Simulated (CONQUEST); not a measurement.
# ZrSiS (P1) in CONQUEST: convergence with k mesh

Aim: find how far k mesh must go before the results for ZrSiS settle, at PBE. This setting moves, with any that are tied to it; all else stays.

All numbers are computed with CONQUEST 1.3; they aren't measurements. Logs are shortened: lines on timing, memory, paths and dates and some standing lists are left out, and cuts for length are marked.

### Step 1. The cell of the first run

The typed cell holds 6 atoms: a = 3.544 Å, b = 3.544 Å, c = 8.055 Å, α = 90.00°, β = 90.00°, γ = 90.00°.

The cell isn't the ideal one: atoms moved at random.

### Step 2. With k mesh 1 × 1 × 1

Contents of Conquest_input:

```
IO.Title ZrSiS
IO.Coordinates coords.dat
IO.FractionalAtomicCoords T
IO.Iprint 2
IO.Iprint_init 1
General.NumberOfSpecies 3
General.PseudopotentialType hamann
AtomMove.TypeOfRun static
AtomMove.FullStress T
Grid.GridCutoff 120
DM.SolutionMethod diagon
Diag.MPMesh T
Diag.GammaCentred T
Diag.MPMeshX 1
Diag.MPMeshY 1
Diag.MPMeshZ 1
Diag.kT 0.00183747
minE.SCTolerance 1e-6
SC.MaxIters 100
IO.AtomChargeOutput T
%block ChemicalSpeciesLabel
1 91.220 Zr
2 32.070 S
3 28.090 Si
%endblock
```

Contents of coords.dat:

```
    6.6971893857     0.0000000000     0.0000000000
    0.0000000000     6.6971893857     0.0000000000
    0.0000000000     0.0000000000    15.2217439339
6
  0.9411390000   0.4793500000   0.2742970000 1 T T T
  0.4904330000   0.0381220000   0.7283510000 1 T T T
  0.9850420000   0.4743770000   0.6159750000 2 T T T
  0.4723750000   0.9995950000   0.3729210000 2 T T T
  0.5651810000   0.5120360000   0.0106780000 3 T T T
  0.9819170000   0.0117120000   0.9951770000 3 T T T
```

Potentials or basis: PseudoDojo NC PBE, DZP, grid cutoff 120 Ha.

Launch:

```sh
$ OMP_NUM_THREADS=1 Conquest
```

Wall time 68 s (1 thread of AMD EPYC 7B13 (Zen 3), shared host); peak memory 1.1 GiB.

Results:

| Item | Value |
| --- | --- |
| Free energy | -3577.9527 eV |
| Pressure | 29.4 GPa |
| Largest force | 4.137 eV/Å |
| Band gap on the k mesh | 1.21 eV, direct |
| Mulliken charges | Zr +0.83, +0.72; S -0.54, -0.59; Si -0.21, -0.20 e |

### Step 3. With k mesh 2 × 2 × 1

Conquest_input, as its differences from that of step 2:

```diff
@@ -13,4 +13,4 @@
 Diag.GammaCentred T
-Diag.MPMeshX 1
-Diag.MPMeshY 1
+Diag.MPMeshX 2
+Diag.MPMeshY 2
 Diag.MPMeshZ 1
```

coords.dat is that of step 2.

Potentials or basis: PseudoDojo NC PBE, DZP, grid cutoff 120 Ha.

Launch:

```sh
$ OMP_NUM_THREADS=1 Conquest
```

Wall time 73 s (1 thread of AMD EPYC 7B13 (Zen 3), shared host); peak memory 1.1 GiB.

Results:

```yaml
Free_energy: -3589.2827 eV
Pressure: 8.9 GPa
Largest_force: 3.521 eV/Å
Band_gap_on_the_k_mesh: 0.17 eV, indirect (least direct gap 0.51 eV)
Mulliken_charges: Zr +0.85, +0.76; S -0.60; Si -0.20, -0.21 e
```

### Step 4. With k mesh 3 × 3 × 1

Conquest_input, as its differences from that of step 3:

```diff
@@ -13,4 +13,4 @@
 Diag.GammaCentred T
-Diag.MPMeshX 2
-Diag.MPMeshY 2
+Diag.MPMeshX 3
+Diag.MPMeshY 3
 Diag.MPMeshZ 1
```

coords.dat is that of step 3.

Launch:

```sh
$ OMP_NUM_THREADS=1 Conquest
```

Wall time 66 s (1 thread of AMD EPYC 7B13 (Zen 3), shared host); peak memory 1.1 GiB.

Results:

| Quantity | Value |
| --- | --- |
| Free energy | -3590.6432 eV |
| Pressure | 8.6 GPa |
| Largest force | 3.180 eV/Å |
| Band gap on the k mesh | 0.67 eV, indirect (least direct gap 1.02 eV) |
| Mulliken charges | Zr +0.88, +0.78; S -0.62; Si -0.22, -0.21 e |

### Step 5. With k mesh 3 × 3 × 2

Conquest_input, as its differences from that of step 4:

```diff
@@ -15,3 +15,3 @@
 Diag.MPMeshY 3
-Diag.MPMeshZ 1
+Diag.MPMeshZ 2
 Diag.kT 0.00183747
```

coords.dat is that of step 4.

Launch:

```sh
$ OMP_NUM_THREADS=1 Conquest
```

It took 83 s on 1 thread of AMD EPYC 7B13 (Zen 3), shared host; peak memory 1.1 GiB.

What came out:

| Property | Result |
| --- | --- |
| Free energy | -3590.7167 eV |
| Pressure | 8.7 GPa |
| Largest force | 3.110 eV/Å |
| Band gap on the k mesh | 0.29 eV, indirect (least direct gap 0.45 eV) |
| Mulliken charges | Zr +0.88, +0.79; S -0.61, -0.62; Si -0.22, -0.21 e |

### Step 6. With k mesh 4 × 4 × 2

Conquest_input, as its differences from that of step 5:

```diff
@@ -13,4 +13,4 @@
 Diag.GammaCentred T
-Diag.MPMeshX 3
-Diag.MPMeshY 3
+Diag.MPMeshX 4
+Diag.MPMeshY 4
 Diag.MPMeshZ 2
```

coords.dat is that of step 5.

Potentials or basis: PseudoDojo NC PBE, DZP, grid cutoff 120 Ha.

Launch:

```sh
$ OMP_NUM_THREADS=1 Conquest
```

It took 96 s on 1 thread of AMD EPYC 7B13 (Zen 3), shared host; peak memory 1.1 GiB.

The run converged. Its results:

```yaml
Free_energy: -3590.8890 eV
Pressure: 8.0 GPa
Largest_force: 3.348 eV/Å
Band_gap_on_the_k_mesh: none (metal or under the smearing width)
Mulliken_charges: Zr +0.88, +0.78; S -0.61, -0.62; Si -0.22, -0.21 e
```

### Step 7. With k mesh 6 × 6 × 3

Conquest_input, as its differences from that of step 6:

```diff
@@ -13,5 +13,5 @@
 Diag.GammaCentred T
-Diag.MPMeshX 4
-Diag.MPMeshY 4
-Diag.MPMeshZ 2
+Diag.MPMeshX 6
+Diag.MPMeshY 6
+Diag.MPMeshZ 3
 Diag.kT 0.00183747
```

coords.dat is that of step 6.

Launch:

```sh
$ OMP_NUM_THREADS=1 Conquest
```

Wall time 2.3 min (1 thread of AMD EPYC 7B13 (Zen 3), shared host); peak memory 1.1 GiB.

It converged, with:

```
Free energy            : -3590.9716 eV
Pressure               : 7.8 GPa
Largest force          : 3.332 eV/Å
Band gap on the k mesh : none (metal or under the smearing width)
Mulliken charges       : Zr +0.88, +0.78; S -0.61; Si -0.22 e
```

### Step 8. With k mesh 8 × 8 × 4

Conquest_input, as its differences from that of step 7:

```diff
@@ -13,5 +13,5 @@
 Diag.GammaCentred T
-Diag.MPMeshX 6
-Diag.MPMeshY 6
-Diag.MPMeshZ 3
+Diag.MPMeshX 8
+Diag.MPMeshY 8
+Diag.MPMeshZ 4
 Diag.kT 0.00183747
```

coords.dat is that of step 7.

Launch:

```sh
$ OMP_NUM_THREADS=1 Conquest
```

Run time: 3.5 min. Hardware: 1 thread of AMD EPYC 7B13 (Zen 3), shared host; peak memory 1.1 GiB.

The run converged. Its results:

- Free energy: -3590.9645 eV
- Pressure: 7.8 GPa
- Largest force: 3.297 eV/Å
- Band gap on the k mesh: none (metal or under the smearing width)
- Mulliken charges: Zr +0.88, +0.78; S -0.61; Si -0.22 e

### Step 9. With k mesh 9 × 9 × 4

Conquest_input, as its differences from that of step 8:

```diff
@@ -13,4 +13,4 @@
 Diag.GammaCentred T
-Diag.MPMeshX 8
-Diag.MPMeshY 8
+Diag.MPMeshX 9
+Diag.MPMeshY 9
 Diag.MPMeshZ 4
```

coords.dat is that of step 8.

Potentials or basis: PseudoDojo NC PBE, DZP, grid cutoff 120 Ha.

Launch:

```sh
$ OMP_NUM_THREADS=1 Conquest
```

It took 3.9 min on 1 thread of AMD EPYC 7B13 (Zen 3), shared host; peak memory 1.1 GiB.

Results (log left out):

| Property | Result |
| --- | --- |
| Free energy | -3590.9669 eV |
| Pressure | 7.8 GPa |
| Largest force | 3.316 eV/Å |
| Band gap on the k mesh | none (metal or under the smearing width) |
| Mulliken charges | Zr +0.88, +0.79; S -0.61; Si -0.22 e |

### Step 10. With k mesh 11 × 11 × 5

Conquest_input, as its differences from that of step 9:

```diff
@@ -13,5 +13,5 @@
 Diag.GammaCentred T
-Diag.MPMeshX 9
-Diag.MPMeshY 9
-Diag.MPMeshZ 4
+Diag.MPMeshX 11
+Diag.MPMeshY 11
+Diag.MPMeshZ 5
 Diag.kT 0.00183747
```

coords.dat is that of step 9.

Potentials or basis: PseudoDojo NC PBE, DZP, grid cutoff 120 Ha.

Launch:

```sh
$ OMP_NUM_THREADS=1 Conquest
```

The log of the run:

```text
Simulation cell dimensions:     6.6972 a0 x     6.6972 a0 x    15.2217 a0

      Atomic coordinates (a0)
         Atom         X         Y         Z  Species
            1    6.3030    3.2103    4.1753        1
            2    3.2845    0.2553   11.0868        1
            3    6.5970    3.1770    9.3762        2
            4    3.1636    6.6945    5.6765        2
            5    3.7851    3.4292    0.1625        3
            6    6.5761    0.0784   15.1483        3

         Monkhorst-Pack mesh:  11 x  11 x   5 gamma-centred
        This calculation includes non-local pseudopotentials,
         with a maximum core radius of      8.21534024

    Job title: ZrSiS
    Job to be run: static calculation

[... 5 lines left out ...]
      Using Fermi-Dirac smearing

    Integration grid size:     36 x   36 x   80

    Integration grid spacing:  0.186 a0 x 0.186 a0 x 0.190 a0

    Number of species:  3
    --------------------------------------------------------
    |   #  mass (au)  Charge (e)  SF Rad (a0)  NSF  Label  |
    --------------------------------------------------------
    |   1     91.220      12.000        8.562   19  Zr     |
    |   2     32.070       6.000        6.279   13  S      |
    |   3     28.090       4.000        7.421   13  Si     |
    --------------------------------------------------------
          SCF tolerance:                 0.00000100
          SCF iterations:               100

    The functional used will be GGA PBE96

           radial cut-off to be used is taken to be max PAO cut-off radius for this species:    8.215340

           greatest ang. mom. for making density from PAOs:  2

           radial cut-off to be used is taken to be max PAO cut-off radius for this species:    6.083497

           greatest ang. mom. for making density from PAOs:  2

           radial cut-off to be used is taken to be max PAO cut-off radius for this species:    7.120431

           greatest ang. mom. for making density from PAOs:  2
    Minimum blocs/proc is     1620. Maximum blocs/proc is     1620
    set_atom_dens: In set_atomic_density, electrons :      44.000000000000
 matrix_size & matrix_size_padH =           90          90

    Screened ion int: energy:     -94.642847597013 Ha

    new_SC_potl: Starting.  Tolerance:  0.10000E-05

    PulayMixSC: Starting Pulay mixing, A_up =  0.500 A_dn =  0.500
    PulayMixSC: Spin non-polarised calculation.
          Harris-Foulkes Energy            :      -131.988959854007703 Ha
          GroundState Energy (E-(1/2)TS)   :      -131.989035422498972 Ha
          Free Energy (E-TS)               :      -131.989110990990270 Ha
          DFT Total Energy                 :      -131.904197457248728 Ha
          Total number of electrons        :        43.999999999999247
    PulayMixSC: Pulay iteration     1 residual:              0.23752E-02
          Harris-Foulkes Energy            :      -132.003938040443444 Ha
          GroundState Energy (E-(1/2)TS)   :      -132.004135598830345 Ha
          Free Energy (E-TS)               :      -132.004333157217246 Ha
          DFT Total Energy                 :      -131.751930042541517 Ha
          Total number of electrons        :        44.000032398991344
    PulayMixSC: Pulay iteration     2 residual:              0.21628E-02
          Harris-Foulkes Energy            :      -131.989758788375070 Ha
          GroundState Energy (E-(1/2)TS)   :      -131.989840508301825 Ha
          Free Energy (E-TS)               :      -131.989922228228551 Ha
          DFT Total Energy                 :      -131.829711378203342 Ha
          Total number of electrons        :        44.000043558250731
    PulayMixSC: Pulay iteration     3 residual:              0.14571E-02
          Harris-Foulkes Energy            :      -131.971590192370712 Ha
          GroundState Energy (E-(1/2)TS)   :      -131.971710372217927 Ha
          Free Energy (E-TS)               :      -131.971830552065143 Ha
          DFT Total Energy                 :      -131.921309989502106 Ha
          Total number of electrons        :        44.000054002278404
    PulayMixSC: Pulay iteration     4 residual:              0.84452E-03
          Harris-Foulkes Energy            :      -131.972471124835238 Ha
          GroundState Energy (E-(1/2)TS)   :      -131.972623262915874 Ha
          Free Energy (E-TS)               :      -131.972775400996511 Ha
          DFT Total Energy                 :      -131.907052584544743 Ha
          Total number of electrons        :        44.000062805409094
    PulayMixSC: Pulay iteration     5 residual:              0.89108E-03
          Harris-Foulkes Energy            :      -131.965312246553509 Ha
          GroundState Energy (E-(1/2)TS)   :      -131.965439445689100 Ha
          Free Energy (E-TS)               :      -131.965566644824662 Ha
          DFT Total Energy                 :      -131.965099527959893 Ha
          Total number of electrons        :        44.000065930170734
    PulayMixSC: Pulay iteration     6 residual:              0.75848E-04
          Harris-Foulkes Energy            :      -131.965274256862813 Ha
          GroundState Energy (E-(1/2)TS)   :      -131.965403964262094 Ha
          Free Energy (E-TS)               :      -131.965533671661404 Ha
          DFT Total Energy                 :      -131.965272200381634 Ha
          Total number of electrons        :        44.000067636498962
    PulayMixSC: Pulay iteration     7 residual:              0.18429E-04
          Harris-Foulkes Energy            :      -131.965274003347275 Ha
          GroundState Energy (E-(1/2)TS)   :      -131.965403654563374 Ha
          Free Energy (E-TS)               :      -131.965533305779502 Ha
          DFT Total Energy                 :      -131.965272996333198 Ha
          Total number of electrons        :        44.000068122902363
    PulayMixSC: Pulay iteration     8 residual:              0.58269E-05
          Harris-Foulkes Energy            :      -131.965273666132333 Ha
          GroundState Energy (E-(1/2)TS)   :      -131.965403371336862 Ha
          Free Energy (E-TS)               :      -131.965533076541391 Ha
          DFT Total Energy                 :      -131.965272718071873 Ha
          Total number of electrons        :        44.000068487826468
    PulayMixSC: Pulay iteration     9 residual:              0.36760E-05
          Harris-Foulkes Energy            :      -131.965273326940405 Ha
          GroundState Energy (E-(1/2)TS)   :      -131.965403144366377 Ha
          Free Energy (E-TS)               :      -131.965532961792348 Ha
          DFT Total Energy                 :      -131.965272890275685 Ha
          Total number of electrons        :        44.000068258852579
    PulayMixSC: Pulay iteration    10 residual:              0.24537E-05
          Harris-Foulkes Energy            :      -131.965273670759672 Ha
          GroundState Energy (E-(1/2)TS)   :      -131.965403438728060 Ha
          Free Energy (E-TS)               :      -131.965533206696449 Ha
          DFT Total Energy                 :      -131.965273662184757 Ha
          Total number of electrons        :        44.000067930732406
    PulayMixSC: Pulay iteration    11 residual:              0.38666E-06
    PulayMixSC: Reached SCF tolerance of  0.38666E-06 after     11 iterations
      | Number of electrons      =        44.000068
      |* band energy as 2Tr[K.H] =       -34.277570085733913 Ha
      |  screened ion-ion energy =       -94.642847597012619 Ha
      |  Ha correction           =         0.448238354363970 Ha
      |  XC correction           =        -3.493094949281163 Ha
      | GS Energy as E-(1/2)TS   =      -131.965403438728060 Ha
      | Free Energy as E-TS      =      -131.965533206696449 Ha
      |* Harris-Foulkes energy   =      -131.965273670759672 Ha
      |* DFT total energy        =      -131.965273662184757 Ha
      |  estimated accuracy      =        -0.000000008574915 Ha

    force: Forces on atoms (Ha/a0)
    force:  Atom   X              Y              Z
    force:     1   0.0431641542   0.0179658209   0.0039810285
    force:     2  -0.0040546980  -0.0353180103   0.0086727202
    force:     3   0.0024808099   0.0326503297   0.0016706284
    force:     4  -0.0137090692  -0.0141316541   0.0118775482
    force:     5  -0.0564785974   0.0016391409  -0.0308625206
    force:     6   0.0286949059  -0.0025228798   0.0042576366

    force: Maximum force :        0.05647860(Ha/a0) on atom         5 in x direction
    force: Force Residual:        0.04110433 Ha/a0
    force: Total stress:         -8.62187721    -0.45509357    -2.28322459 GPa
                            -0.45509357    -7.30292582    -0.04698338
                            -2.28322459    -0.04698338    -7.45111467
    force: Average pressure:      7.79197257 GPa

    force: Finished force
    get_E_and_F: Change in energy during last step of electronic optimisation: -0.34382E-06

    BIBLIOGRAPHY: Please consider citing the following references in the conquest.bib file

    CONQUEST:         Bowler2002pt, Miyazaki2004, Nakata2020
    Basis:            Bowler2019
    DM:               Bowler:2006xr
    Pseudopotentials: Hamann2013, Bowler2019
    XC functional:    Perdew1996
```

It took 5.2 min on 1 thread of AMD EPYC 7B13 (Zen 3), shared host; peak memory 1.1 GiB.

What came out:

```
Free energy            : -3590.9651 eV
Pressure               : 7.8 GPa
Largest force          : 3.311 eV/Å
Band gap on the k mesh : none (metal or under the smearing width)
Mulliken charges       : Zr +0.88, +0.79; S -0.61; Si -0.22 e
```

### Step 11. Summary

```tsv
k mesh	energy less the tightest run, at zero smearing (meV/atom)	pressure (GPa)	largest force (eV/Å)	gap on the mesh (eV)	SCF cycles	CPU time (s)	peak memory (GiB)
1 × 1 × 1	2168.14	29.42	4.137	1.210	13	68	1.1
2 × 2 × 1	281.86	8.90	3.521	0.170	14	73	1.1
3 × 3 × 1	53.10	8.56	3.180	0.674	11	66	1.1
3 × 3 × 2	41.17	8.70	3.110	0.286	13	83	1.1
4 × 4 × 2	13.26	8.01	3.348	0.000	13	96	1.1
6 × 6 × 3	-1.04	7.82	3.332	0.000	13	140	1.1
8 × 8 × 4	0.18	7.80	3.297	0.000	11	210	1.1
9 × 9 × 4	-0.28	7.79	3.316	0.000	11	230	1.1
11 × 11 × 5	0.00	7.79	3.311	0.000	11	310	1.1
```

Against the tightest run, the energy stays within 1 meV/atom from 8 × 8 × 4 on; the pressure stays within 0.1 GPa from 6 × 6 × 3 on; the gap on the mesh stays within 0.01 eV from 4 × 4 × 2 on. Not settled before the last step: the largest force (to 0.005 eV/Å). Meshes of other sizes hit other points, so gaps and Fermi surfaces needn't settle smoothly. The tightest run that finished is the yardstick and may itself not be fully converged.

Caveats: the basis of atomic orbitals isn't converged, which shifts pressures, moduli and gaps.
